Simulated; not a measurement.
TiAg:

```
Ag Ti
1.0
     2.90381    0.00000    0.00000
     0.00000    2.90381    0.00000
     0.00000    0.00000    8.13270
Ag Ti
2 2
Direct
  0.50000 0.00000 0.62675
  0.00000 0.50000 0.37325
  0.50000 0.00000 0.11651
  0.00000 0.50000 0.88349
```

The cell comes from a database or a generator and needn't be the stable form of this composition.

* Program: an electronic-structure code
* Task: relaxation of cell and atoms
* Functional: PBE
* Potentials or basis: built-in PAW
* Cutoff: 420 eV (not typed: the program's choice for these potentials)
* k mesh: 9 × 9 × 4
* Occupations: fermi-dirac, width 0.05 eV
* Spin: no spin polarisation

At the start: volume 17.14 Å³/atom.

**Question.** Where does the relaxation end?

**Answer.** It ends after 5 steps and the volume is 17.50 Å³/atom (+2.1 %); space group P4/nmm (No. 129, to 0.05 Å).

Step by step:
```
step  energy change (eV)  largest force (eV/Å)  volume (Å³)
   1              0.0000                0.1757        68.58
   2             -0.0146                0.0229        69.85
   3             -0.0152                0.0089        70.04
   4             -0.0152                0.0014        70.02
   5             -0.0156                0.0014        70.02
```

Final structure:
```xyz
4
Lattice="2.9114 0.0000 0.0000 0.0000 2.9114 0.0000 0.0000 0.0000 8.2603" Properties=species:S:1:pos:R:3 pbc="T T T"
Ag    1.4557    0.0000    5.1988
Ag    0.0000    1.4557    3.0614
Ti    1.4557    0.0000    0.9415
Ti    0.0000    1.4557    7.3188
```

Caveat: the plane-wave basis is chosen anew once the cell has moved, so the energies of steps on either side of that aren't comparable.

The PBE cell relaxation behind this (4 atoms in its input) took 17 s (wall time) on 2 threads of Arm Neoverse V2, with a peak memory of 0.41 GiB. Command: `dft run input.yaml --threads 2 --pin off --max-ram 5632MiB --backend cpu --events-out ev --progress --plain --runs-dir out`. The host was shared with other jobs. The program was a development build.
